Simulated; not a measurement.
Input and command of a calculation (plane waves; scalar-relativistic PAW potentials unless the input names others):

```yaml
crystal:
  lattice:
    - [0.0, 2.9584323759, 2.9584323759]
    - [2.9584323759, 0.0, 2.9584323759]
    - [2.9584323759, 2.9584323759, 0.0]
  atoms:
    - { symbol: Zn, position: [0.0, 0.0, 0.0] }
    - { symbol: Se, position: [0.25, 0.25, 0.25] }
basis:
  ecutwfc: 420
kpoints:
  mp_grid: { grid: [8, 8, 8], shift: [0.5, 0.5, 0.5] }
hamiltonian:
  xc: pbe
scf:
  occupations: { method: methfessel_paxton, width: 0.025 }
output:
  forces: true
  eigenvalues: true
  stress: true
```

```bash
dft run input.yaml --threads 1 --pin off --max-ram 2560MiB --backend cpu --events-out ev --progress --plain --runs-dir out
```

Abridged log:
```
Warning: crystal.symmetry: narrowed to the stabiliser of the k-point mesh — unitary ops 24 → 6; excluded 18 operations that carry a point of the 8×8×8 mesh (shift [0.5, 0.5, 0.5]) off the mesh (the run samples exactly the mesh kpoints.mp_grid names, as under crystal.symmetry.detect: false, and its converged state has the mesh's symmetry, not the crystal's; ε∞, the Born charges and the force constants of a linear response (`dielectric:` by the response, `phonons.method: dfpt`) are averaged over those of the crystal's operations that the state keeps within a tolerance, where `mesh_tensors`, `una ...
Basis set: ecut = 420 eV, 965 PW (Γ), exchange–correlation on 60×60×60 points (8 copies of the dense FFT grid, shifted against one another)
Bands: 18, of which v1, the nominal top of the filled ones, is band 14 counted from 1 (13 counted from 0)
Symmetry: 6 space group operations
k-points: 60 of 512 (time reversal used)
SCF iter   1: F=—  HF=-8789.468432 eV  |F-HF|=—  |Δ(HF+E_count)|=         —  Δρ=9.49e-4  dr2=8.67e-4  ethr=1.77e-3  ⟨swp⟩=5.8  Hψ=5442  notcnv=0
SCF iter   2: F=—  HF=-8789.468116 eV  |F-HF|=—  |Δ(HF+E_count)|=   3.16e-4  S|Δr|=    0.00e0  Δρ=4.99e-4  dr2=7.37e-5  ethr=3.09e-6  ⟨swp⟩=2.0  Hψ=2171  notcnv=0
SCF iter   3: F=—  HF=-8789.468155 eV  |F-HF|=—  |Δ(HF+E_count)|=   3.90e-5  S|Δr|=    0.00e0  Δρ=1.97e-4  dr2=1.72e-5  ethr=2.63e-7  ⟨swp⟩=2.0  Hψ=1560  notcnv=0
SCF iter   4: F=—  HF=-8789.468167 eV  |F-HF|=—  |Δ(HF+E_count)|=   1.20e-5  S|Δr|=    0.00e0  Δρ=8.60e-5  dr2=2.56e-6  ethr=6.13e-8  ⟨swp⟩=2.0  Hψ=1564  notcnv=0
SCF iter   5: F=—  HF=-8789.468177 eV  |F-HF|=—  |Δ(HF+E_count)|=   9.59e-6  S|Δr|=    0.00e0  Δρ=1.78e-5  dr2=1.20e-7  ethr=9.13e-9  ⟨swp⟩=2.0  Hψ=1620  notcnv=0
SCF iter   6: F=-8789.468177 eV  HF=-8789.468177 eV  |F-HF|=1.62e-8  |Δ(HF+E_count)|=   5.67e-7  S|Δr|=    0.00e0  Δρ=2.92e-6  dr2=3.82e-9  ethr=3.57e-10  ⟨swp⟩=5.1  Hψ=4836  notcnv=0
SCF 1 converged in 6 iterations: F = -8789.468177 eV  dr2 = 3.82e-9
SCF converged after 6 iterations
Stability not checked: this state was not tested for a lower state beside it, because cold or Methfessel-Paxton smearing, or corrected tetrahedra, fill the levels in a way that the test cannot read (fill_not_monotonic; see scf.lower_state_search)
Free energy (F): -8789.468177 eV
Harris-Foulkes:  -8789.468177 eV  (|F-HF|=1.62e-8)
Internal energy: -8789.468177 eV  (E = F + TS)
E sigma→0 (E₀):  -8789.468177 eV
Fermi energy:    5.734564 eV
Step filling:    the computed levels leave a gap of 1.2689 eV = 50.8 smearing widths at the electron count; against every level under it full and every level over it empty, smearing changes F+E_penalty+E_count by +1.54e-281 meV and its σ→0 estimate by -4.95e-279 meV
--- Forces (eV/Å), atoms counted from 1 ---
  atom   1  Zn    -0.00009112    -0.00009112    -0.00009112
  atom   2  Se     0.00009059     0.00009059     0.00009059
--- Stress (GPa, compression-positive) ---
       -4.324006      -0.004614      -0.004614
       -0.004614      -4.324006      -0.004614
       -0.004614      -0.004614      -4.324006
  P = ⅓ Tr σ = -4.3240 GPa (-43.240 kbar)
```

Apart from outputs and empty bands, the input differs from a reference run on usual settings in scf.occupations.width: 0.02 → 0.025; scf.occupations.method: "gaussian" → "methfessel_paxton"; kpoints.mp_grid.shift: not typed → [0.5, 0.5, 0.5]. The reference, at the same geometry (not necessarily relaxed), gave pressure -4.33 GPa, largest force 0.000 eV/Å, gap on the mesh 0.80 eV. This run converged in 6 SCF iterations (reference: 6) with an energy at zero smearing 0.43 meV/atom below the reference's, pressure -4.32 GPa, largest force 0.000 eV/Å, gap on the mesh 1.27 eV.

It took 5.8 s on 1 thread of Arm Neoverse V1, on a shared host, peak memory 0.36 GiB.